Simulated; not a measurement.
GaNi3:

```
CELL_PARAMETERS angstrom
3.53654 0.00000 0.00000
0.00000 3.53654 0.00000
0.00000 0.00000 3.53654
ATOMIC_POSITIONS crystal
Ga 0.00000 0.00000 0.00000
Ni 0.50000 0.50000 0.00000
Ni 0.00000 0.50000 0.50000
Ni 0.50000 0.00000 0.50000
```

The cell comes from a database or a generator and needn't be the stable form of this composition.

```yaml
Program: an electronic-structure code
Task: single point
Functional: PBE
Potentials_or_basis: built-in PAW
Cutoff: "420 eV (not typed: the program's choice for these potentials)"
k_mesh: 8 × 8 × 8
Occupations: fermi-dirac, width 0.05 eV
Spin: collinear spin, ferromagnetic start
Starting_moments: "[0.0, 1.0, 1.0, 1.0] μB"
```

On this cell: pressure 8.1 GPa; largest force zero by symmetry; net moment 0.77 μB per cell; site moments Ga -0.01; Ni +0.28 μB; band gap on the k mesh none (metal or under the smearing width).

The same run follows on a disturbed copy (atoms moved at random, drawn with an rms of 0.05 Å):

```
Ga Ni
1.0
     3.53654    0.00000    0.00000
     0.00000    3.53654    0.00000
     0.00000    0.00000    3.53654
Ga Ni
1 3
Direct
  0.99955 0.99282 0.99402
  0.50397 0.50375 0.00236
  0.99474 0.49904 0.49995
  0.50435 0.99598 0.48553
```

Task: What does the disturbed cell give?

Result: The energy (extrapolated to zero smearing) moves by +6.3 meV/atom; pressure 8.4 GPa; largest force 0.536 eV/Å; net moment 0.77 μB per cell; site moments Ga -0.01; Ni +0.28 μB; band gap on the k mesh none (metal or under the smearing width).

Forces on the atoms (eV/Å):
```
Ga   0.167  0.276 -0.065
Ni  -0.239 -0.318 -0.321
Ni   0.323 -0.162 -0.041
Ni  -0.250  0.205  0.427
```

Stress tensor (GPa, compression positive):
```
 8.37  0.02 -0.02
 0.02  8.53  0.22
-0.02  0.22  8.38
```

Of two timed runs behind this (PBE single point; inputs of 4 atoms), the shorter needed 5.8 s of wall time and the longer 81 s, on 2 threads of Arm Neoverse V2. Launch command: `dft run input.yaml --threads 2 --pin off --max-ram 5120MiB --backend cpu --events-out ev --progress --plain --runs-dir out`. The hosts were shared, and the program was a development build.
